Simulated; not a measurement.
**C on an As site in GaAs**

A defect calculation: C on an As site in GaAs, supercell of 32 sites.

Program: an electronic-structure code. Level of theory: DFT PBE, scalar-relativistic, plane waves, PAW. These are calculated values, not measurements.

2 further runs of the same task are left out: 2 set aside as unsound or not needed.

### Step 1. The system as given

It takes space group F-43m (No. 216, cubic). Conventional cell: a = 5.745 Å, b = 5.745 Å, c = 5.745 Å, α = 90.00°, β = 90.00°, γ = 90.00°. Ga (site symmetry -43m) is surrounded by 4 As at 2.49 Å. Around As (site symmetry -43m) lie 4 Ga at 2.49 Å.

Coordinates:

```
CELL_PARAMETERS angstrom
0.00000 2.87269 2.87269
2.87269 0.00000 2.87269
2.87269 2.87269 0.00000
ATOMIC_POSITIONS crystal
Ga 0.00000 0.00000 0.00000
As 0.25000 0.25000 0.25000
```

It is the result of an earlier relaxation at this level (volume 23.71 Å³/atom; gap on the mesh: 0.16 eV).

The perfect supercell (rows 1 1 -3; -3 1 1; 1 1 1 in vectors of this cell) was computed beforehand with the same settings: E(σ→0) = -138237.7406 eV for 32 atoms, gap 1.90 eV on its own mesh.

### Step 2. Making the defect

The atom at (0.250, 0.750, 0.250) of the supercell is replaced. The other atoms start on their ideal sites. Its neighbours are 4 Ga at 2.49 Å.

### Step 3. Relaxing the defect

The input, input.yaml:

```yaml
crystal:
  lattice:
    - [-5.7453846526, -5.7453846526, 5.7453846526]
    - [5.7453846526, -5.7453846526, -5.7453846526]
    - [5.7453846526, 5.7453846526, 5.7453846526]
  atoms:
    - { symbol: Ga, position: [0.25, 0.5, 0.25], spin: 0.2 }
    - { symbol: Ga, position: [0.0, 0.5, 0.5] }
    - { symbol: Ga, position: [0.5, 0.25, 0.25] }
    - { symbol: Ga, position: [0.25, 0.25, 0.5] }
    - { symbol: Ga, position: [0.0, 0.25, 0.75] }
    - { symbol: Ga, position: [0.75, 0.5, 0.75] }
    - { symbol: Ga, position: [0.5, 0.5, 0.0] }
    - { symbol: Ga, position: [0.0, 0.75, 0.25], spin: 0.2 }
    - { symbol: Ga, position: [0.75, 0.0, 0.25] }
    - { symbol: Ga, position: [0.5, 0.0, 0.5], spin: 0.2 }
    - { symbol: Ga, position: [0.25, 0.0, 0.75] }
    - { symbol: Ga, position: [0.0, 0.0, 0.0] }
    - { symbol: Ga, position: [0.75, 0.25, 0.0] }
    - { symbol: Ga, position: [0.75, 0.75, 0.5] }
    - { symbol: Ga, position: [0.5, 0.75, 0.75] }
    - { symbol: Ga, position: [0.25, 0.75, 0.0], spin: 0.2 }
    - { symbol: C, position: [0.25, 0.75, 0.25], spin: 0.2 }
    - { symbol: As, position: [0.0, 0.75, 0.5] }
    - { symbol: As, position: [0.5, 0.5, 0.25] }
    - { symbol: As, position: [0.25, 0.5, 0.5] }
    - { symbol: As, position: [0.0, 0.5, 0.75] }
    - { symbol: As, position: [0.75, 0.75, 0.75] }
    - { symbol: As, position: [0.5, 0.75, 0.0] }
    - { symbol: As, position: [0.0, 0.0, 0.25] }
    - { symbol: As, position: [0.75, 0.25, 0.25] }
    - { symbol: As, position: [0.5, 0.25, 0.5] }
    - { symbol: As, position: [0.25, 0.25, 0.75] }
    - { symbol: As, position: [0.0, 0.25, 0.0] }
    - { symbol: As, position: [0.75, 0.5, 0.0] }
    - { symbol: As, position: [0.75, 0.0, 0.5] }
    - { symbol: As, position: [0.5, 0.0, 0.75] }
    - { symbol: As, position: [0.25, 0.0, 0.0] }
  host:
    lattice:
      - [0.0, 2.8726923263, 2.8726923263]
      - [2.8726923263, 0.0, 2.8726923263]
      - [2.8726923263, 2.8726923263, 0.0]
    atoms:
      - { symbol: Ga, position: [0.0, 0.0, 0.0] }
      - { symbol: As, position: [0.25, 0.25, 0.25] }
basis:
  ecutwfc: 420
  xc_grid: 2
kpoints:
  mp_grid: { grid: [2, 2, 2], shift: [0.5, 0.5, 0.5] }
hamiltonian:
  xc: pbe
scf:
  occupations: { method: gaussian, width: 0.02 }
output:
  forces: true
  stress: false
  eigenvalues: true
  populations: true
  charged_corrections: { defect_position: [0.25, 0.75, 0.25] }
  write_density: true
  write_potential: true
  elf: true
  volumetric_format: npy
magnetization:
  spin_polarized: true
relax:
  adjacent_minimum: "off"
  f_tol: 0.025
  max_steps: 60
```

Launch:

```bash
$ dft run input.yaml --threads 8 --pin off --max-ram 22528MiB --backend cpu --events-out ev --progress --plain --runs-dir out
```

Standard output, shortened:

```text
Warning: RAYON_NUM_THREADS=8 ignored (pool sized by the plan → 8); use --threads N
[...]
Pseudopotentials: kind: paw
Pseudopotential: Ga, paw, valence charge 13, recommended cutoff 420 eV (normal), Ga.paw
Pseudopotential: C, paw, valence charge 4, recommended cutoff 420 eV (normal), C.paw
Pseudopotential: As, paw, valence charge 15, recommended cutoff 420 eV (normal), As.paw
Functional definition: PBE
[...]
Crystal: 32 atoms, lattice volume = 758.608 Å³
Basis set: ecut = 420 eV, 14771 PW (Γ), exchange–correlation on 144×144×144 points (8 copies of the dense FFT grid, shifted against one another)
Bands: 263, of which v1, the nominal top of the filled ones, is band 219 counted from 1 (218 counted from 0)
Symmetry: 24 space group operations
Space group: I-43m (ITA 217), of the structure as read, at distance tolerance 9.1e-5 Å
Magnetic group: BNS 217.78 (UNI 1580), of the structure as read, at distance tolerance 9.1e-5 Å
k-points: 2 of 8 (time reversal used)
[...]
Starting moments: Σ|m| = 1 μB on 5 of 32 sites
[...]
SCF iter   1: F=—  HF=-133629.323213 eV  |F-HF|=—  |Δ(HF+E_count)|=         —  Δρ=1.87e-2 (↑1.86e-2 ↓1.87e-2)  dr2=1.03e1  dr2_m=3.25e-1  M=0.851 μB ∫|m|=0.853 μB  β_m=0.30  ethr=2.35e-3  ⟨swp⟩=1.5  Hψ=4635  notcnv=0
[...]
spin=Collinear: Resta preconditioning applied to the charge; magnetization (m = ρ↑ − ρ↓) channel mixes plain (no charge-response kernel on spin).
[...]
spin-set hold released at iteration 7 (site moments contracting): the magnetisation degrees of freedom join the quasi-Newton model from the next iteration; the mixer history was flushed
[...]
relax step   1: F+E_penalty+E_count = -133627.22240564 eV  Δ(F+E_penalty+E_count) = +0.000e0 eV  max|allowed force component| = 1.051e0 eV/Å  Δτ_max = 0.0000 Å  (13 SCF iters, dr2 threshold 1.56e-5 eV, accepted)
[...]
relax step   2: F+E_penalty+E_count = -133628.49687876 eV  Δ(F+E_penalty+E_count) = -1.274e0 eV  max|allowed force component| = 7.867e-1 eV/Å  Δτ_max = 0.1949 Å  (8 SCF iters, dr2 threshold 6.90e-5 eV, accepted)
[...]
spin=Collinear: Kerker preconditioning applied to the charge; magnetization (m = ρ↑ − ρ↓) channel mixes plain (no charge-response kernel on spin).
[...]
SCF iter   4: F=—  HF=-133629.254824 eV  |F-HF|=—  |Δ(HF+E_count)|=   5.65e-3  Δρ=2.15e-4 (↑1.99e-4 ↓2.15e-4)  dr2=2.94e-3  dr2_m=6.27e-5  M=0.996 μB ∫|m|=1.010 μB  β_m=0.87  ethr=3.59e-6  ⟨swp⟩=2.0  Hψ=1477  notcnv=0  defer=156
```

### Step 4. More of the same log: C on a As site (d), charge +0, atoms relaxed at the host's cell

Output, continued, shortened:

```text
SCF iter   5: F=—  HF=-133629.255142 eV  |F-HF|=—  |Δ(HF+E_count)|=   3.18e-4  Δρ=8.93e-5 (↑8.93e-5 ↓8.80e-5)  dr2=6.54e-4  dr2_m=1.73e-6  M=0.997 μB ∫|m|=1.011 μB  β_m=0.76  ethr=6.73e-7  ⟨swp⟩=2.0  Hψ=1762  notcnv=0  defer=156
[...]
relax step   3: F+E_penalty+E_count = -133629.25498581 eV  Δ(F+E_penalty+E_count) = -7.581e-1 eV  max|allowed force component| = 1.339e-1 eV/Å  Δτ_max = 0.1949 Å  (8 SCF iters, dr2 threshold 3.87e-5 eV, accepted)
[...]
relax step   5: F+E_penalty+E_count = -133629.32084937 eV  Δ(F+E_penalty+E_count) = -3.806e-2 eV  max|allowed force component| = 9.241e-3 eV/Å  Δτ_max = 0.0279 Å  (7 SCF iters, dr2 threshold 8.29e-7 eV, accepted)
[...]
relax step   6: F+E_penalty+E_count = -133629.32084972 eV  Δ(F+E_penalty+E_count) = -3.443e-7 eV  max|allowed force component| = 9.265e-3 eV/Å  Δτ_max = 0.0000 Å  (4 SCF iters, accepted)
SCF converged after 4 iterations
Magnetization: 0.9782 μB (218.9891 up, 218.0109 down)
Absolute magnetization: 0.9920 μB (∫|ρ↑−ρ↓|, with the PAW one-centre terms)
Spin contamination: 0.0003 ħ² per cell (⟨S²⟩ above its minimum at these occupations)
[...]
Free energy (F): -133629.320850 eV
[...]
E sigma→0 (E₀):  -133629.316719 eV
Entropy (-TS):   -0.008262 eV (-0.258 meV/atom)
Fermi energy:    6.767562 eV
[...]
--- Forces (eV/Å), atoms counted from 1 ---
  atom   1  Ga    -0.00926541     0.00926541     0.00926541
  atom   2  Ga    -0.00104901    -0.00813052    -0.00104901
  atom   3  Ga    -0.00104901     0.00813052     0.00104901
  atom   4  Ga    -0.00813052     0.00104901     0.00104901
  atom   5  Ga     0.00813052    -0.00104901     0.00104901
  atom   6  Ga     0.00104901    -0.00104901     0.00813052
  atom   7  Ga     0.00813052     0.00104901    -0.00104901
  atom   8  Ga     0.00926541     0.00926541    -0.00926541
[...]
--- Band table (eV) ---
[...]
```

### Step 5. More of the same log: C on a As site (d), charge +0, atoms relaxed at the host's cell

Output, continued, shortened:

```text
[...]
--- Relaxed structure (6 steps of the walk, 6 accepted, 0 SCFs on fresh bases) ---
  F+E_penalty+E_count = -133629.32084972 eV   max|allowed force component| = 9.265e-3 eV/Å
  atoms:
    - { symbol: Ga, position: [0.25, 0.542376283738642, 0.25] }
    - { symbol: Ga, position: [0.003917525914609226, 0.5039175259146091, 0.5059870849242882] }
    - { symbol: Ga, position: [0.49608247408539075, 0.2520695590096791, 0.24999999999999997] }
    - { symbol: Ga, position: [0.24999999999999997, 0.2520695590096791, 0.49608247408539075] }
    - { symbol: Ga, position: [-0.0059870849242883994, 0.24793044099032086, 0.7479304409903208] }
    - { symbol: Ga, position: [0.7479304409903207, 0.4940129150757116, 0.7479304409903207] }
    - { symbol: Ga, position: [0.5059870849242882, 0.5039175259146091, 0.003917525914609225] }
[...]
    - { symbol: As, position: [0.7499999999999999, 0.7499999999999999, 0.7499999999999999] }
    - { symbol: As, position: [0.4929119955493859, 0.75, 0.003886413112464765] }
    - { symbol: As, position: [0.0038864131124647927, -0.007088004450614194, 0.25] }
    - { symbol: As, position: [0.7499999999999999, 0.25, 0.25] }
    - { symbol: As, position: [0.49611358688753515, 0.23902558243692096, 0.49611358688753515] }
    - { symbol: As, position: [0.25, 0.25, 0.7499999999999999] }
    - { symbol: As, position: [0.007088004450614194, 0.260974417563079, 0.007088004450614194] }
    - { symbol: As, position: [0.7609744175630787, 0.5070880044506141, 0.00708800445061418] }
    - { symbol: As, position: [0.7390255824369211, -0.0038864131124647927, 0.4961135868875353] }
    - { symbol: As, position: [0.4961135868875353, -0.0038864131124647927, 0.7390255824369211] }
    - { symbol: As, position: [0.25, -0.007088004450614194, 0.0038864131124647927] }
--- Löwdin populations: 32 sites ---
  site symbol       q [e]    m [muB]
     0     Ga     12.7800     0.0023
```

### Step 6. The log goes on: C on a As site (d), charge +0, atoms relaxed at the host's cell

The log, continued:

```text
     1     Ga     12.9454     0.0099
     2     Ga     12.9454     0.0099
     3     Ga     12.9454     0.0099
     4     Ga     12.9454     0.0099
     5     Ga     12.9454     0.0099
     6     Ga     12.9454     0.0099
     7     Ga     12.7800     0.0023
     8     Ga     12.9454     0.0099
     9     Ga     12.7800     0.0023
    10     Ga     12.9454     0.0099
    11     Ga     12.9454     0.0099
    12     Ga     12.9454     0.0099
    13     Ga     12.9454     0.0099
    14     Ga     12.9454     0.0099
    15     Ga     12.7800     0.0023
    16      C      4.6804    -0.0013
    17     As     15.0178     0.0527
    18     As     15.0178     0.0527
    19     As     15.0178     0.0527
    20     As     15.0178     0.0527
    21     As     15.0070     0.0700
    22     As     15.0178     0.0527
    23     As     15.0178     0.0527
    24     As     15.0070     0.0700
    25     As     15.0178     0.0527
    26     As     15.0070     0.0700
    27     As     15.0178     0.0527
    28     As     15.0178     0.0527
    29     As     15.0178     0.0527
    30     As     15.0178     0.0527
    31     As     15.0178     0.0527
  spilling = 0.001420 (of n_electrons = 437.000000)
```

Wall time 5.9 min (8 threads of Intel Xeon at 2.50GHz (Skylake/Cascade Lake), shared host); peak memory 4 GiB.

Step by step:

| step | energy from step 1 (eV/cell) | largest force component (eV/Å) |
| --- | --- | --- |
| 1 | 0.0000 | 1.0509 |
| 2 | -1.2745 | 0.7867 |
| 3 | -2.0326 | 0.1339 |
| 4 | -2.0604 | 0.1152 |
| 5 | -2.0984 | 0.0092 |
| 6 | -2.0984 | 0.0093 |

Step 1 is the start. Step 6 solves the same geometry again.

The largest move, 0.42 Å, is shared by several atoms, Ga1 among them.

Total moment 0.98 μB. The largest moments inside atomic spheres (μB): no single atom.

For the maps the cell is shifted so that the defect's site lies at its middle.

Density in a lattice plane of the grid's cell (edges 9.95 and 9.95 Å, at 0.510 of the third edge), which holds Ga and C and As.

Ten even steps from '0' (0.01 e/Å³) to '9' (37.35 e/Å³):
```
200000000000000002100002
000000000000000000000000
000000000000000000000000
000000000000000000000000
910002620000000000000002
200002300000000000000002
000000000000000000000000
000000000000000000000000
000000000000000000000000
000000391000000000000000
000000220000000000000000
000000000000000000000000
000000000000000000000000
000000000002910000100000
000000000003300004610000
000000000000000002100000
000000000000000000000000
000000000000000000000000
100000000000000000000000
710000000000000004910003
```
Columns run along the first of these edges and rows up along the second, over one cell in 24 and 20 even steps from the bottom left corner. Atoms in the plane (fractional): Ga at (0.28, 0.49), Ga at (0.99, 0.74), Ga at (0.74, 0.99), Ga at (0.49, 0.28), C at (0.49, 0.49), As at (0.24, 0.73), As at (0.99, 0.99), As at (0.73, 0.24).

ELF in the same plane.

Ten even steps from ' ' (0.01) to '@' (0.84):
```
--####==                    ::::::  ..::**%%##--
%%%%**::  ..::----::..      ::------::--**####%%
**==----==++**####++::      ..::::::::..--++####
..::--++####****##**::                  ..------
..  --%%%%--::--##++..                  ..::::  
  ::++@@##--::**##++..                  ::::::  
::--**%%####%%%%##--..  ..::::..        ::----::
::::--++##%%##==--::--==**##**--..      ..::--::
      ::----::..::--##%%##%%%%==..          ..  
      ..::::  ....==@@++  ####--                
      ::::::    ::##@@**##@@**::                
      ::--::::::--**%%@@%%++--::..::--====::..  
      ..::::::..::--==--::::::==******####++::  
                ..::::      --##%%**==**##**::  
                ..::::    ::++@@##::::++**==..  
                ::::::::----##%%**--==##**::    
--====::..      ..::--::::::++##%%%%%%%%==......
**####++::        ......    --**%%##==------++**
++**##**::                  ..----::..::--**%%##
::==##++..                  ..::::  ....==%%##::
```
Columns run along the first of these edges and rows up along the second, over one cell in 24 and 20 even steps from the bottom left corner. Atoms in the plane (fractional): Ga at (0.28, 0.49), Ga at (0.99, 0.74), Ga at (0.74, 0.99), Ga at (0.49, 0.28), C at (0.49, 0.49), As at (0.24, 0.73), As at (0.99, 0.99), As at (0.73, 0.24).

Both are smooth fields of the valence electrons: close to the nuclei they are not physical.

Maxima of ELF outside the ion cores: 0.86 on the C–Ga line, 0.8 Å from C; 0.79 on the As–Ga line, 1.1 Å from As.

### Step 7. Putting the energies together

| charge | E(defect cell) - E(host) (eV) | formation energy (eV) | moment over the host's (μB) | largest move (Å) | neighbours |
| --- | --- | --- | --- | --- | --- |
| 0 | 4608.424 | 3.23 | 0.98 | 0.42 | 4 Ga at 2.07 Å |

Atoms are taken from and returned to the elements' standard states: As -4856.136 eV, C -250.944 eV an atom at this level.

### Step 8. What came out

```
                                                  quantity           value
                                 formation energy, neutral         3.23 eV
                                           moment, neutral         0.98 μB
nearest atoms after relaxation, one image of each, neutral  4 Ga at 2.07 Å
```

Forming the neutral defect takes 3.23 eV with the elements as reservoirs. The neutral defect changes the cell's moment by 0.98 μB. With 32 host sites the defect feels its images, so energies are good to tenths of an eV at best. A distortion of lower symmetry was not tried. Where the defect's electrons or holes spill into a band, band filling in so small a cell adds more.
